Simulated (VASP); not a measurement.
CaC2:

```
Ca C
1.0
    -1.90603    1.90603    3.18325
     1.90603   -1.90603    3.18325
     1.90603    1.90603   -3.18325
Ca C
1 2
Cartesian
  0.0000 0.0000 6.3665
  0.0000 0.0000 3.8179
  0.0000 0.0000 2.5486
```

The cell comes from a database or a generator and needn't be the stable form of this composition.

The cell isn't the ideal one: a relaxed cell with its volume scaled by 1.04.

| Item | Value |
| --- | --- |
| Program | VASP 6.6.1 |
| Task | relaxation of shape and atoms at fixed volume |
| Functional | LDA |
| Potentials or basis | VASP PAW LDA potentials, release 64 (Ca_sv, C) |
| Cutoff | 600 eV |
| k mesh | 10 × 10 × 10 |
| Occupations | gaussian, width 0.03 eV |
| Spin | no spin polarisation |

At the start: pressure -4.0 GPa; volume 15.42 Å³/atom.

Q: How do energy, volume and symmetry change on relaxing?

A: Over 7 steps the energy falls by 3.1 meV/atom; space group I4/mmm (No. 139, to 0.05 Å).

The path:
| step | energy change (eV) | largest force (eV/Å) | pressure (GPa) |
| --- | --- | --- | --- |
| 1 | 0.0000 | 1.0712 | -3.97 |
| 2 | 0.5790 | 11.9793 | 12.29 |
| 3 | -0.0087 | 0.0281 | -2.55 |
| 4 | -0.0087 | 0.0206 | -2.48 |
| 5 | -0.0087 | 0.0462 | -2.45 |
| 6 | -0.0091 | 0.0178 | -2.40 |
| 7 | -0.0092 | 0.0020 | -2.36 |

Final structure:
```yaml
crystal:
  lattice:
    - [-1.91176, 1.91176, 3.16420]
    - [1.91176, -1.91176, 3.16420]
    - [1.91176, 1.91176, -3.16420]
  atoms:
    - { symbol: Ca, position: [0.00000, 0.00000, 0.00000] }
    - { symbol: C, position: [0.59910, 0.59910, 0.00000] }
    - { symbol: C, position: [0.40090, 0.40090, 0.00000] }
```

Cost: the LDA relaxation behind this (3 atoms in its input) needed 4.2 min of wall time on one MPI rank of Intel Xeon 6975P-C (Granite Rapids). The command was `mpirun -np 1 vasp_std > vasp.out`. The host was shared, so the time is rough.
